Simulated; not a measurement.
# CuSiO3 (Pmma): relaxation of cell and atoms with PBEsol

Aim: the relaxation of cell and atoms of CuSiO3 with PBEsol.

All numbers are computed with an electronic-structure code; they aren't measurements. Logs are shortened: lines on timing, memory, paths and dates and some standing lists are left out, and cuts for length are marked.

**1. Starting point**

The structure is orthorhombic, space group Pmma (No. 51). Conventional cell: a = 8.958 Å, b = 2.860 Å, c = 4.918 Å, α = 90.00°, β = 90.00°, γ = 90.00°. Cu (site symmetry 2/m) has 4 O at 1.93 Å as nearest neighbours. Around Si (site symmetry mm2) lie 4 O at 1.64 to 1.67 Å. Around O (site symmetry mm2) lie 2 Si at 1.67 Å. Around O (site symmetry m) lie 1 Si at 1.64 Å.

The cell is a database's computed one.

**2. Relaxation of cell and atoms, PBEsol**

input.yaml

```yaml
crystal:
  lattice:
    - [8.958139, 0.0, 0.0]
    - [0.0, 2.860253, 0.0]
    - [0.0, 0.0, 4.918236]
  atoms:
    - { symbol: Cu, position: [0.0, 0.0, 0.5] }
    - { symbol: Cu, position: [0.5, 0.0, 0.5] }
    - { symbol: Si, position: [0.25, 0.5, 0.122141] }
    - { symbol: Si, position: [0.75, 0.5, 0.877859] }
    - { symbol: O, position: [0.75, 0.0, 0.054768] }
    - { symbol: O, position: [0.25, 0.0, 0.945232] }
    - { symbol: O, position: [0.097254, 0.5, 0.304343] }
    - { symbol: O, position: [0.902746, 0.5, 0.695657] }
    - { symbol: O, position: [0.402746, 0.5, 0.304343] }
    - { symbol: O, position: [0.597254, 0.5, 0.695657] }
hamiltonian:
  xc: pbesol
  pseudopotentials: { kind: paw }
kpoints:
  mp_grid: { grid: [3, 9, 6] }
scf:
  occupations: { method: fermi_dirac, width: 0.05 }
output:
  forces: true
  stress: true
  eigenvalues: true
relax:
  f_tol: 0.01
  max_steps: 40
  cell: { stress_tol: 0.05 }
```

Potentials or basis: built-in PAW.

Started as:

```sh
dft run input.yaml --threads 4 --pin off --max-ram 11264MiB --backend cpu --events-out ev --progress --plain --runs-dir out
```

The program printed:

```text
Warning: RAYON_NUM_THREADS=4 ignored (pool sized by the plan → 4); use --threads N
Engine: dft, aarch64-unknown-linux-gnu
Pseudopotentials: kind: paw
Pseudopotential: Cu, paw, valence charge 19, recommended cutoff 420 eV (normal), Cu.paw
Pseudopotential: Si, paw, valence charge 4, recommended cutoff 420 eV (normal), Si.paw
Pseudopotential: O, paw, valence charge 6, recommended cutoff 420 eV (normal), O.paw
Functional definition: PBEsol
  exchange = pbesol_x
  correlation = pbesol_c
Crystal: 10 atoms, lattice volume = 126.018 Å³
Basis set: ecut = 420 eV, 2493 PW (Γ), exchange–correlation on 120×40×72 points (8 copies of the dense FFT grid, shifted against one another)
Bands: 51, of which v1, the nominal top of the filled ones, is band 41 counted from 1 (40 counted from 0)
Symmetry: 8 space group operations
Space group: Pmma (ITA 51), of the structure as read, at distance tolerance 5.0e-5 Å
k-points: 40 of 162
Non-local potential: Cu, projectors of the file, l = 0: 3, l = 1: 2, l = 2: 3, l = 3: 1
Non-local potential: Si, projectors of the file, l = 0: 2, l = 1: 2, l = 2: 2
Non-local potential: O, projectors of the file, l = 0: 2, l = 1: 2, l = 2: 1
PAW form: soft (Blöchl's): semilocal exchange-correlation on the pseudo side does not see the compensation charge
PAW frozen core: Cu, regenerated for the run's functional, and the local potential with it (the file was generated under x = pbe(κ = 0.804, μ = 0.2195149727645171), c = pbe(β = 0.06672455060314922))
PAW frozen core: Si, regenerated for the run's functional, and the local potential with it (the file was generated under x = pbe(κ = 0.804, μ = 0.2195149727645171), c = pbe(β = 0.06672455060314922))
PAW frozen core: O, regenerated for the run's functional, and the local potential with it (the file was generated under x = pbe(κ = 0.804, μ = 0.2195149727645171), c = pbe(β = 0.06672455060314922))
PAW one-centre angular grid: Cu, 590 points (default); XC on 64 Gauss nodes
PAW one-centre angular grid: Si, 110 points (default); XC on 64 Gauss nodes
PAW one-centre angular grid: O, 110 points (default); XC on 64 Gauss nodes
Initial density: superposition of atomic densities (neutral atoms: chi_scale 0, normalization atom), corrected by the library's trained network
Initial wavefunctions: pseudopotential atomic-orbital guess
Functional: x = pbesol(κ = 0.804, μ = 0.12345679012345678), c = pbesol(β = 0.046)
SCF iter   1: F=—  HF=-17788.582312 eV  |F-HF|=—  |Δ(HF+E_count)|=         —  Δρ=1.43e-2  dr2=1.96e-1  ethr=1.77e-3  ⟨swp⟩=5.9  Hψ=8791  notcnv=0  defer=44
preconditioner: auto → LDOS  [metal: Δε(μ)=0.007 eV  Ē_g=13.007 eV  σ=0.050 eV  W_gap=0.03  n_scr=26 (ndim 8)  ℏωp=26.9 eV  f_vac=0.167  D(μ)=5.51/eV (n_scr^D=50)  β→1.0]
SCF iter   2: F=—  HF=-17788.595628 eV  |F-HF|=—  |Δ(HF+E_count)|=   1.33e-2  Δρ=1.67e-2  dr2=1.93e-1  ethr=2.39e-4  ⟨swp⟩=3.0  Hψ=4387  notcnv=0  defer=109
SCF iter   3: F=—  HF=-17788.530969 eV  |F-HF|=—  |Δ(HF+E_count)|=   6.47e-2  Δρ=4.46e-3  dr2=1.57e-2  ethr=2.36e-4  ⟨swp⟩=2.0  Hψ=3314  notcnv=0  defer=109
SCF iter   4: F=—  HF=-17788.531668 eV  |F-HF|=—  |Δ(HF+E_count)|=   7.00e-4  Δρ=4.30e-3  dr2=1.62e-2  ethr=1.91e-5  ⟨swp⟩=1.0  Hψ=1931  notcnv=0  defer=109
SCF iter   5: F=—  HF=-17788.529633 eV  |F-HF|=—  |Δ(HF+E_count)|=   2.04e-3  Δρ=2.39e-3  dr2=5.26e-3  ethr=1.91e-5  ⟨swp⟩=1.2  Hψ=1939  notcnv=0  defer=109
SCF iter   6: F=—  HF=-17788.528780 eV  |F-HF|=—  |Δ(HF+E_count)|=   8.54e-4  Δρ=5.89e-4  dr2=2.89e-4  ethr=6.42e-6  ⟨swp⟩=2.0  Hψ=2292  notcnv=0  defer=109
SCF iter   7: F=—  HF=-17788.528741 eV  |F-HF|=—  |Δ(HF+E_count)|=   3.88e-5  Δρ=1.62e-4  dr2=3.02e-5  ethr=3.53e-7  ⟨swp⟩=2.0  Hψ=2969  notcnv=0  defer=109
SCF iter   8: F=—  HF=-17788.528575 eV  |F-HF|=—  |Δ(HF+E_count)|=   1.66e-4  Δρ=4.66e-5  dr2=2.76e-6  ethr=3.68e-8  ⟨swp⟩=2.0  Hψ=2929  notcnv=0  defer=109
SCF iter   9: F=-17788.528574 eV  HF=-17788.528574 eV  |F-HF|=1.32e-8  |Δ(HF+E_count)|=   5.00e-7  Δρ=6.46e-6  dr2=3.36e-8  ethr=1.22e-10  ⟨swp⟩=10.4  Hψ=10206  notcnv=0
SCF 1 converged in 9 iterations: F = -17788.528574 eV  dr2 = 3.36e-8
relax step   1: F+E_penalty+E_count = -17788.52857422 eV  Δ(F+E_penalty+E_count) = +0.000e0 eV  max|allowed force component| = 4.642e-1 eV/Å  Δτ_max = 0.0000 Å  P = -3.185 GPa  Ω = 126.018 Å³  (9 SCF iters, dr2 threshold 1.00e-7 eV, accepted)
Crystal: 10 atoms, lattice volume = 122.952 Å³
Basis set: ecut = 420 eV, 2405 PW (Γ), exchange–correlation on 120×40×72 points (8 copies of the dense FFT grid, shifted against one another)
Initial density: handed on by an earlier stage of this run
[... 156 lines left out ...]
SCF iter   8: F=-17788.596074 eV  HF=-17788.596074 eV  |F-HF|=6.04e-9  |Δ(HF+E_count)|=   1.03e-8  Δρ=3.02e-6  dr2=7.30e-9  ethr=2.55e-11  ⟨swp⟩=4.6  Hψ=7006  notcnv=0
SCF 13 converged in 8 iterations: F = -17788.596074 eV  dr2 = 7.30e-9
relax step  13: F+E_penalty+E_count = -17788.59607407 eV  Δ(F+E_penalty+E_count) = -1.515e-3 eV  max|allowed force component| = 8.522e-4 eV/Å  Δτ_max = 0.0074 Å  P = +0.007 GPa  Ω = 120.848 Å³  energy of the carried Pulay correction = +1.416e-3 eV  (8 SCF iters, dr2 threshold 2.09e-8 eV, accepted)
iter 1 solved again at ethr=3.99e-7 eV; its pass at ethr=3.10e-3 eV (dr2=3.27e-4 eV) is discarded
SCF iter   1: F=—  HF=-17788.595125 eV  |F-HF|=—  |Δ(HF+E_count)|=         —  Δρ=3.06e-5  dr2=1.45e-7  ethr=3.99e-7  ⟨swp⟩=3.1  Hψ=14144  notcnv=0
eigensolver tolerance schedule: the retry pair's looser diagonalisation over-reported the residual by 2258.10 of it (diagonalisation noise at 0.41 of the residual, at the tolerance the schedule requests for it); recorded, not acted on — ethr = c·dr2/N_el stays at c = 1.0e-1
preconditioner: auto → LDOS  [metal: Δε(μ)=0.051 eV  Ē_g=13.247 eV  σ=0.050 eV  W_gap=0.24  n_scr=26 (ndim 8)  ℏωp=27.4 eV  f_vac=0.139  D(μ)=5.47/eV (n_scr^D=50)  β→1.0]
SCF iter   2: F=—  HF=-17788.594879 eV  |F-HF|=—  |Δ(HF+E_count)|=   2.46e-4  Δρ=9.02e-6  dr2=6.14e-8  ethr=1.77e-10  ⟨swp⟩=2.4  Hψ=3481  notcnv=0
SCF iter   3: F=—  HF=-17788.594879 eV  |F-HF|=—  |Δ(HF+E_count)|=   1.04e-8  Δρ=5.02e-6  dr2=1.82e-8  ethr=7.49e-11  ⟨swp⟩=2.0  Hψ=3238  notcnv=0
SCF iter   4: F=—  HF=-17788.594879 eV  |F-HF|=—  |Δ(HF+E_count)|=   2.65e-9  Δρ=2.65e-6  dr2=7.18e-9  ethr=2.22e-11  ⟨swp⟩=2.0  Hψ=3084  notcnv=0
SCF iter   5: F=—  HF=-17788.594879 eV  |F-HF|=—  |Δ(HF+E_count)|=  8.88e-10  Δρ=3.54e-6  dr2=1.03e-8  ethr=8.75e-12  ⟨swp⟩=2.5  Hψ=3202  notcnv=0
SCF iter   6: F=—  HF=-17788.594879 eV  |F-HF|=—  |Δ(HF+E_count)|=   1.78e-9  Δρ=1.47e-6  dr2=1.82e-9  ethr=8.75e-12  ⟨swp⟩=2.0  Hψ=2394  notcnv=0
SCF iter   7: F=-17788.594879 eV  HF=-17788.594879 eV  |F-HF|=2.55e-11  |Δ(HF+E_count)|=  3.02e-10  Δρ=2.08e-7  dr2=3.59e-11  ethr=1.00e-12  ⟨swp⟩=3.4  Hψ=7734  notcnv=0
SCF 14 converged in 7 iterations: F = -17788.594879 eV  dr2 = 3.59e-11
relax step  14: F+E_penalty+E_count = -17788.59487944 eV  Δ(F+E_penalty+E_count) = +1.195e-3 eV  max|allowed force component| = 8.931e-4 eV/Å  Δτ_max = 0.0000 Å  P = +0.001 GPa  Ω = 120.848 Å³  stress off target by 1.88e-2 GPa  SCF on the basis re-selected at this cell (its energy is not comparable with the rows above)  (7 SCF iters)
basis re-selected at this cell: Δ(F+E_penalty+E_count) = +1.195e-3 eV, ΔP = -0.005 GPa vs the last step (what re-selecting the basis moved, of the pressure what is left beyond the Pulay correction that the steps carried, after the strain that the cell walked since its last selection, with what the two solves' SCF thresholds leave and, on support functions, any second-order correction that the steps lacked; it is no measure of the basis error at this ecutwfc). This SCF's stress stands 1.88e-2 GPa from its target on what of the cell is left free (relax.cell.stress_tol is 5.00e-2 GPa) and its largest allowed force component is 8.93e-4 eV/Å (relax.f_tol is 1.00e-2 eV/Å): within both
SCF converged after 7 iterations
Free energy (F): -17788.594879 eV
Harris-Foulkes:  -17788.594879 eV  (|F-HF|=2.55e-11)
Internal energy: -17788.548513 eV  (E = F + TS)
E sigma→0 (E₀):  -17788.571696 eV
Entropy (-TS):   -0.046366 eV (-4.637 meV/atom)
Fermi energy:    6.910510 eV
--- Per-component energies (eV) ---
  E_band       = -1176.300714
  E_kinetic    = 1740.926180
  E_local      = -14705.563726  (includes V_loc(G=0)·N_el)
  E_nonlocal   = 1125.605326
  E_hartree    = 6331.381175
  E_xc         = -723.095071
  E_vxc        = -883.505638  (∫ρ·V_xc dr)
  E_paw        = -5165.588612  (= ΣΔE_a)
  E_vpaw       = -1116.541385  (= ΣTr[D̂ρ^β])
  E_aug_tail   = 0.015383  (compensation charges beyond the density's cutoff)
  E_ewald      = -6392.916421
  E_core_change = 0.687253  (= ΣΔE_core)
  E_smearing   = -0.046366  (= −TS)
  E_closure    = -0.000000  (closes the sum)
  Σ components = -17788.594879   (vs F -17788.594879, Δ=0.00e0)
--- Forces (eV/Å), atoms counted from 1 ---
  atom   1  Cu     0.00000000    -0.00000000     0.00000000
  atom   2  Cu     0.00000000     0.00000000     0.00000000
  atom   3  Si     0.00000000    -0.00000000     0.00002612
  atom   4  Si    -0.00000000     0.00000000    -0.00002612
  atom   5  O     -0.00000000    -0.00000000     0.00089305
  atom   6  O      0.00000000     0.00000000    -0.00089305
  atom   7  O     -0.00057424    -0.00000000     0.00007468
  atom   8  O      0.00057424     0.00000000    -0.00007468
  atom   9  O      0.00057424    -0.00000000     0.00007468
  atom  10  O     -0.00057424    -0.00000000    -0.00007468
  max |Σ_I F_I| component: 4.61e-19 eV/Å
--- Stress (GPa, compression-positive) ---
        0.013646      -0.000000       0.000000
       -0.000000       0.009419       0.000000
        0.000000       0.000000      -0.018850
  P = ⅓ Tr σ = 0.0014 GPa (0.014 kbar)
--- Band table (eV; the first three rows and the last of 40) ---
  k-point 0: bands = ["-105.0869", "-105.0869", "-62.8557", "-62.8557", "-62.8170", "-62.8170", "-62.1772", "-62.1772", "-14.4031", "-14.2270", "-12.6882", "-12.4791", "-12.0817", "-12.0127", "-2.2080", "-1.0846", "-0.1568", "0.3772", "0.4468", "1.0033", "1.5029", "1.5661", "1.8284", "1.8430", "1.9030", "2.1433", "3.3474", "3.4562", "3.4691", "3.5509", "3.6759", "3.7313", "4.4341", "4.5866", "4.9545", "4.9575", "5.1858", "5.2314", "5.5708", "6.0354", "7.3032", "7.5248", "9.3481", "10.7934", "12.5104", "12.5275", "12.5903", "14.1009", "14.4685", "15.4992", "17.4029"]
  k-point 1: bands = ["-105.0869", "-105.0869", "-62.8557", "-62.8557", "-62.8170", "-62.8170", "-62.1772", "-62.1772", "-14.3792", "-14.2243", "-12.6741", "-12.5081", "-12.0921", "-12.0257", "-2.1831", "-1.1327", "-0.2033", "0.3754", "0.4548", "0.9719", "1.4994", "1.5638", "1.6027", "1.9771", "1.9892", "2.4445", "3.0959", "3.3107", "3.4380", "3.5449", "3.6843", "3.8929", "4.4476", "4.5861", "4.9541", "4.9571", "5.2042", "5.2491", "5.5775", "6.0677", "7.2997", "7.5207", "9.6631", "10.9521", "12.5098", "12.6032", "12.6583", "14.1477", "14.2417", "15.5025", "16.3288"]
  k-point 2: bands = ["-105.0869", "-105.0869", "-62.8557", "-62.8557", "-62.8170", "-62.8170", "-62.1772", "-62.1772", "-14.3230", "-14.2257", "-12.6441", "-12.5672", "-12.1132", "-12.0535", "-2.1292", "-1.2213", "-0.3165", "0.3732", "0.4698", "0.8871", "1.4927", "1.5589", "1.5650", "2.2225", "2.3000", "2.5311", "2.7457", "2.9871", "3.4080", "3.5329", "3.7011", "4.1719", "4.4561", "4.5722", "4.9533", "4.9562", "5.1201", "5.3442", "5.5960", "6.1390", "7.2927", "7.5128", "10.4651", "11.3128", "12.3350", "12.7763", "12.8604", "13.8092", "14.1730", "15.4920", "15.5188"]
  k-point 39: bands = ["-105.0859", "-105.0859", "-62.8725", "-62.8725", "-62.8150", "-62.8150", "-62.1760", "-62.1760", "-13.0692", "-13.0689", "-12.5253", "-12.4568", "-11.9726", "-11.8814", "-3.1108", "-2.9737", "-0.4706", "-0.2239", "0.1039", "0.1140", "0.4697", "0.6448", "0.8730", "1.1987", "2.3249", "2.4626", "2.7435", "2.9296", "3.3608", "3.5143", "3.8360", "4.2574", "4.8229", "4.8622", "4.8883", "4.9181", "5.4168", "5.4807", "5.6730", "5.8759", "6.7502", "6.8122", "13.0408", "13.1737", "13.7818", "13.8814", "14.1863", "14.2684", "14.6369", "15.2093", "15.7714"]
--- Relaxed structure (11 steps of the walk, 10 accepted, 3 SCFs on fresh bases) ---
  F+E_penalty+E_count = -17788.59487944 eV   max|allowed force component| = 8.931e-4 eV/Å   (the final SCF, on the basis selected at the relaxed cell)
  cell:  # Å, volume = 120.8477 Å³
    - [8.900262535266462, 0.0, 0.0]
    - [0.0, 2.858817061142568, 0.0]
    - [0.0, 0.0, 4.749512821673103]
  atoms:
    - { symbol: Cu, position: [2.783686429420955e-20, -2.1968824560558417e-90, 0.4999999999999999] }
    - { symbol: Cu, position: [0.49999999999999994, -2.1968824560558417e-90, 0.4999999999999999] }
    - { symbol: Si, position: [0.24999999999999997, 0.5, 0.11705782913745638] }
    - { symbol: Si, position: [0.7499999999999999, 0.5, 0.8829421708625435] }
    - { symbol: O, position: [0.7499999999999999, -2.1968824560558417e-90, 0.06343074747729309] }
    - { symbol: O, position: [0.24999999999999997, -2.1968824560558417e-90, 0.9365692525227064] }
    - { symbol: O, position: [0.09690188408128383, 0.5, 0.3081215580741128] }
    - { symbol: O, position: [0.903098115918716, 0.5, 0.6918784419258869] }
    - { symbol: O, position: [0.4030981159187161, 0.5, 0.3081215580741128] }
    - { symbol: O, position: [0.5969018840812839, 0.5, 0.6918784419258869] }
```

It took 60 s on 4 threads of Arm Neoverse V2, shared host; peak memory 0.59 GiB.

What came out:

```
Free energy                            : -17788.5949 eV
Relaxed volume                         : 12.08 Å³/atom
Relaxed cell                           : a = 8.900 Å, b = 2.859 Å, c = 4.750 Å, α = 90.00°, β = 90.00°, γ = 90.00°
Space group after relaxing (to 0.05 Å) : Pmma (No. 51)
Energy gained by relaxing              : 6.6 meV/atom
Ionic steps                            : 13
Pressure after relaxing                : 0.0 GPa
Band gap on the k mesh                 : none (metal or under the smearing width)
```

Step by step:
| step | energy change (eV) | largest force (eV/Å) | volume (Å³) |
| --- | --- | --- | --- |
| 1 | 0.0000 | 0.5960 | 126.02 |
| 2 | -0.0565 | 0.3593 | 122.95 |
| 3 | -0.0805 | 0.1384 | 121.20 |
| 4 | -0.0791 | 0.0150 | 121.82 |
| 5 | -0.0773 | 0.0139 | 122.35 |
| 6 | -0.0771 | 0.0062 | 122.42 |
| 7 | -0.0769 | 0.0011 | 122.46 |
| 8 | -0.0649 | 0.0013 | 122.46 |
| 9 | -0.0701 | 0.0036 | 121.41 |
| 10 | -0.0710 | 0.0015 | 121.18 |
| 11 | -0.0660 | 0.0018 | 121.18 |
| 12 | -0.0675 | 0.0009 | 120.85 |
| 13 | -0.0663 | 0.0009 | 120.85 |

Final structure:
```
Cu Si O
1.0
     8.90026    0.00000    0.00000
     0.00000    2.85882    0.00000
     0.00000    0.00000    4.74951
Cu Si O
2 2 6
Direct
  0.00000 0.00000 0.50000
  0.50000 0.00000 0.50000
  0.25000 0.50000 0.11706
  0.75000 0.50000 0.88294
  0.75000 0.00000 0.06343
  0.25000 0.00000 0.93657
  0.09690 0.50000 0.30812
  0.90310 0.50000 0.69188
  0.40310 0.50000 0.30812
  0.59690 0.50000 0.69188
```

Caveat: the plane-wave basis is chosen anew once the cell has moved, so the energies of steps on either side of that aren't comparable; the pressure holds a Pulay correction of +0.6 GPa for the finite cutoff; the run has no spin polarisation; semilocal functionals often make such compounds metallic where correlation or magnetic order opens a gap, which also shifts bond lengths; the PAW data sets come from PBE, with cores solved anew for the run's functional, which leaves a small shift of forces and pressure. With open d or f shells a metallic result of PBEsol can be an artefact of self-interaction; +U or a hybrid may open a gap.

**3. The reference run**

An earlier run on the cell as given: functional PBEsol; potentials or basis built-in PAW; cutoff 420 eV (not typed: the program's choice for these potentials); k mesh 3 × 9 × 6; occupations fermi-dirac, width 0.05 eV; no spin polarisation.

- Pressure: -3.2 GPa
- Largest force: 0.596 eV/Å
- Band gap on the k mesh: none (metal or under the smearing width)
